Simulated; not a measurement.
# TiAl: the change of smearing entropy term with volume per atom

Kohn-Sham gap and band edges on the k mesh of a periodic cell at fixed atoms; k points in fractions of the reciprocal cell vectors; the gap counts as zero where a band crosses the Fermi level or it is under half the smearing width; plane waves with PAW datasets, Gamma-centred k mesh. The results are calculated, by an electronic-structure code.

Cell of the first row (space group P-6m2, No. 187):
```
CELL_PARAMETERS angstrom
2.80910 0.00000 0.00000
-1.40450 2.43270 0.00000
0.00000 0.00000 4.53240
ATOMIC_POSITIONS crystal
Ti 0.00000 0.00000 0.00000
Al 0.33333 0.66667 0.50000
```

Settings of every row: functional PBE; dispersion none; spin none; wave cutoff 520 eV; k mesh 18x18x10; occupations gaussian; smearing width 0.15 eV.

Limits: the cell comes from a prototype or a list of computed structures and needn't be the stable phase.

| row | volume per atom (Å³) | smearing entropy term (meV/atom) |
| --- | --- | --- |
| 1 | 15.487 | -13.49 |
| 2 | 16.296 | -13.99 |
| 3 | 16.709 | ? |
| 4 | 17.128 | -14.57 |
| 5 | 17.56 | -14.89 |

Question: what smearing entropy term should row 3 give?

Worked fit of smearing entropy term. Take t = volume per atom − 17, in Å³. The shown rows have t = -1.513, -0.704, 0.128, 0.56. Their means are -0.38225 and -14.235 meV/atom; the sums about the means are S_tt = 2.53 and S_ty = -1.709, whose ratio is the slope. Least squares give smearing entropy term = −14.493 − 0.6755 × t meV/atom. The rows lie off it by -0.02, 0.03, 0.01, -0.02. The withheld row has t = -0.291, so the fit gives −14.493 − 0.6755 × (-0.291) = -14.30 meV/atom.

The calculation gave -14.27 meV/atom. The fit lies 0.03 meV/atom (2.1 % of the column's range) below it; its largest miss of a shown row is 0.03 meV/atom.

Run times: 5 timed runs behind this (PBE single point; inputs of 2 atoms) needed 9.3 to 10 s of wall time each (median 9.9 s), on one thread of Arm Neoverse V1. Launch command: `dft run input.yaml --threads 1 --pin off --max-ram 2048MiB --backend cpu --events-out ev --progress --plain --runs-dir out`. The hosts were shared with other jobs. The program was a development build.
